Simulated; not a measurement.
All cells below were computed with r2SCAN (plane-wave PAW, no spin polarisation, atoms fixed as given).

Question: Rank them by the largest force on an atom, smallest first.
A.
CdAu (500 eV, 7×11×7 mesh on the cell that ran, as a rule the primitive one, fermi-dirac 0.1 eV)
Space group Pmma (No. 51). a = 4.833 Å, b = 3.200 Å, c = 4.935 Å, α = 90.00°, β = 90.00°, γ = 90.00°
| atom | site | symmetry | x | y | z |
| --- | --- | --- | --- | --- | --- |
| Cd | 2e | mm2 | 0.2500 | 0.0000 | 0.3120 |
| Au | 2f | mm2 | 0.2500 | 0.5000 | 0.8120 |
B.
PaBr4 (500 eV, 6×6×6 mesh on the cell that ran, as a rule the primitive one, fermi-dirac 0.1 eV)
```
Br Pa
1.0
    -4.38916    4.38916    3.95790
     4.38916   -4.38916    3.95790
     4.38916    4.38916   -3.95790
Br Pa
8 2
Direct
  0.36100 0.80400 0.55700
  0.80400 0.74700 0.44300
  0.74700 0.80400 0.94300
  0.80400 0.36100 0.05700
  0.63900 0.19600 0.44300
  0.19600 0.63900 0.94300
  0.25300 0.19600 0.05700
  0.19600 0.25300 0.55700
  0.12500 0.87500 0.25000
  0.87500 0.12500 0.75000
```
C.
Cs2ThCl6 (500 eV, 4×4×4 mesh on the cell that ran, as a rule the primitive one, fermi-dirac 0.1 eV)
```cif
data_structure
_symmetry_space_group_name_H-M 'P-3m1'
_symmetry_Int_Tables_number 164
_cell_length_a 7.7235
_cell_length_b 7.7235
_cell_length_c 6.1248
_cell_angle_alpha 90.000
_cell_angle_beta 90.000
_cell_angle_gamma 120.000
_cell_volume 316.41
loop_
_atom_site_label
_atom_site_type_symbol
_atom_site_symmetry_multiplicity
_atom_site_Wyckoff_symbol
_atom_site_fract_x
_atom_site_fract_y
_atom_site_fract_z
_atom_site_occupancy
Th1 Th 1 a 0.00000 0.00000 0.00000 1
Cl1 Cl 6 i 0.17800 0.82200 0.25600 1
Cs1 Cs 2 d 0.33333 0.66667 0.75000 1
```

Answer: A (0.22 eV/Å), B (0.85 eV/Å), C (1.44 eV/Å).

Origins: Cs2ThCl6, a database entry at a rescaled volume; CdAu, a database entry at a rescaled volume; PaBr4, a database entry at a rescaled volume. Caveats for one or more cells: many states at the Fermi level without spin polarisation, so a magnetic state may lie lower.

Run times: 3 timed runs behind this (inputs of 4 to 10 atoms) took 41 s to 4.8 min of wall time each, on one thread (processor not recorded). The program was a development build.
